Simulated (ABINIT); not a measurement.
Set up this calculation in ABINIT 10.8.3 (patched build), as the native input.

* Task: single point
* Functional: PBE
* Potentials or basis: JTH PAW PBE v2.0
* Cutoff: 1116 eV
* k mesh: 7 × 7 × 7
* Occupations: fermi-dirac, width 0.05 eV
* Spin: collinear spin, ferromagnetic start
* Starting moments: [2.5, 2.5, 2.5, 5.0] μB
* Fine-grid cutoff: 1714.32 eV

Crystal: MnNi3.

```
Ni Mn
1.0
     3.59300    0.00000    0.00000
     0.00000    3.59300    0.00000
     0.00000    0.00000    3.59300
Ni Mn
3 1
Direct
  0.50000 0.50000 0.00000
  0.50000 0.00000 0.50000
  0.00000 0.50000 0.50000
  0.00000 0.00000 0.00000
```

The input as run:

run.abi

```
pp_dirpath "./"
pseudos "Ni.GGA_PBE-JTH.xml, Mn.GGA_PBE-JTH.xml"

acell 6.7897859658 6.7897859658 6.7897859658
rprim
     1.0000000000     0.0000000000     0.0000000000
     0.0000000000     1.0000000000     0.0000000000
     0.0000000000     0.0000000000     1.0000000000
ntypat 2
znucl 28 25
natom 4
typat 1 1 1 2
xcart
     1.7965000000     1.7965000000     0.0000000000
     1.7965000000     0.0000000000     1.7965000000
     0.0000000000     1.7965000000     1.7965000000
     0.0000000000     0.0000000000     0.0000000000 Angstrom

ecut 1115.666836 eV
pawecutdg 63.0
pawxcdev 0

kptopt 1
ngkpt 7 7 7
nshiftk 1
shiftk 0.0 0.0 0.0

ixc 11

nband 44
occopt 3
tsmear 0.05 eV

nsppol 2
spinat
     0.0000000000     0.0000000000     2.5000000000
     0.0000000000     0.0000000000     2.5000000000
     0.0000000000     0.0000000000     2.5000000000
     0.0000000000     0.0000000000     5.0000000000

nstep 100
tolvrs 1.0e-9

iomode 3
prtwf 0
prtden 0
prteig 0
prtebands 0
```

Potentials or basis: JTH PAW PBE v2.0.

Command:

```sh
$ abinit run.abi > log 2>&1
```

Results of the run:

```yaml
Pressure: -3.4 GPa
Band_gap_on_the_k_mesh: none (metal or under the smearing width)
Net_moment: 4.88 μB per cell
Site_moments: Ni +0.59; Mn +3.19 μB
Valence_electrons_inside_the_program's_atomic_spheres: Ni 15.82; Mn 13.17
```

Run time: 8.9 min on 1 thread of Arm Neoverse V1, with other jobs on the host, peak memory 0.3 GiB.
